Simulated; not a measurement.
The calculation used DFT PBE, scalar-relativistic, plane waves, PAW.

Plane waves to 420 eV, a k mesh through Γ of 6×6×8 on the computed 6-atom cell and Gaussian smearing (0.02 eV); no spin polarisation.

```yaml
crystal:
  lattice:
    - [4.46466, 0.00000, 0.00000]
    - [0.00000, 6.20836, 0.00000]
    - [0.00000, 0.00000, 4.03207]
  atoms:
    - { symbol: Ca, position: [0.00000, 0.00000, 0.99897] }
    - { symbol: Ca, position: [0.50000, 0.50000, 0.50103] }
    - { symbol: C, position: [0.87872, 0.56628, 0.99963] }
    - { symbol: C, position: [0.62128, 0.06628, 0.50037] }
    - { symbol: C, position: [0.37872, 0.93372, 0.50037] }
    - { symbol: C, position: [0.12128, 0.43372, 0.99963] }
```

(1) Is this geometry at equilibrium? Which atom feels the largest force?

(2) Give all forces and the stress.

Answers

(1) It isn't. Atom 3 (C) feels (4.60, -3.40, 0.01) eV/Å, 5.721 eV/Å in size, and symmetry-related atoms feel the same size.

(2)
```tsv
atom	Fx	Fy	Fz
Ca1	0.000	0.000	0.015
Ca2	0.000	0.000	-0.015
C3	4.601	-3.400	0.007
C4	-4.601	-3.400	-0.007
C5	4.601	3.400	-0.007
C6	-4.601	3.400	0.007
```
Stress (GPa, compression positive):
```
-16.77   0.00   0.00
  0.00 -12.40   0.00
  0.00   0.00  -3.62
```

The PBE single point behind this (6 atoms in its input) took 32 s of wall time on one thread (processor not recorded). The program was a development build.
